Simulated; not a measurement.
Runs of the program on LaGe3Rh. It takes space group I4mm (No. 107, tetragonal). The conventional cell has a = 4.432 Å, b = 4.432 Å, c = 10.101 Å, α = 90.00°, β = 90.00°, γ = 90.00°. La (site symmetry 4mm) is surrounded by 12 Ge at 3.23 to 3.46 Å and 5 Rh at 3.43 to 3.53 Å. Rh (site symmetry 4mm) has 5 Ge at 2.41 to 2.45 Å as nearest neighbours. Ge (site symmetry 4mm) is surrounded by 1 Rh at 2.41 Å and 4 Ge at 2.73 Å. Ge (site symmetry 2mm) has 2 Rh at 2.45 Å and 2 Ge at 2.73 Å as nearest neighbours. The cell is a database's computed one.

```tsv
task	level	spin	cell	k mesh	points for each segment of the path	gap on the mesh (eV)	pressure (GPa)	relaxed volume (Å³/atom)	largest force (eV/Å)
band structure	LDA	off	as given	9 × 9 × 9	14	none	-5.1	-	0.15
band structure	PBEsol	off	as given	9 × 9 × 9	14	none	-2.5	-	(b)
relaxation of cell and atoms	PBEsol	off	relaxed	9 × 9 × 9	-	none	0.0	19.39	-
band structure	LDA	SOC, no magnetisation	as given	7 × 7 × 7	14	none	-5.1	-	(a)
relaxation of cell and atoms	LDA	off	relaxed	9 × 9 × 9	-	-	0.0	18.94	0.01
```

Alike in all rows: potentials or basis built-in PAW; cutoff (eV) 420; smearing fermi-dirac 0.05 eV.

**Question.** Estimate the missing entries.

**Answer.** (a) 0.13; (b) 0.08.

Caveats: the PAW data sets come from PBE, with cores solved anew for the run's functional, which leaves a small shift of forces and pressure; spin-orbit coupling is left out, which moves the levels of the heavy elements (some runs); the plane-wave basis is chosen anew once the cell has moved, so the energies of steps on either side of that aren't comparable (some runs).

A k mesh can miss the band edges, and rows without SOC leave out spin-orbit coupling on Ge, La, Rh.

A gap of «none» marks a metal or a gap under the smearing width.

Runs at the PBE level aren't shown here.

Wall-clock times with 5 atoms in the input: LDA band structure, 22 s; PBEsol band structure, 23 s; LDA cell relaxation, 49 s; PBEsol cell relaxation, 60 s; LDA band structure with spin-orbit coupling, 2.9 min. They ran on 2 threads of Intel Xeon Platinum 8488C (Sapphire Rapids). Launch command: `dft run input.yaml --threads 2 --pin off --max-ram 5632MiB --backend cpu --events-out ev --progress --plain --runs-dir out`. The times give a sense of scale, and aren't a controlled comparison. The hosts were shared, so the times are rough. The program was a development build.
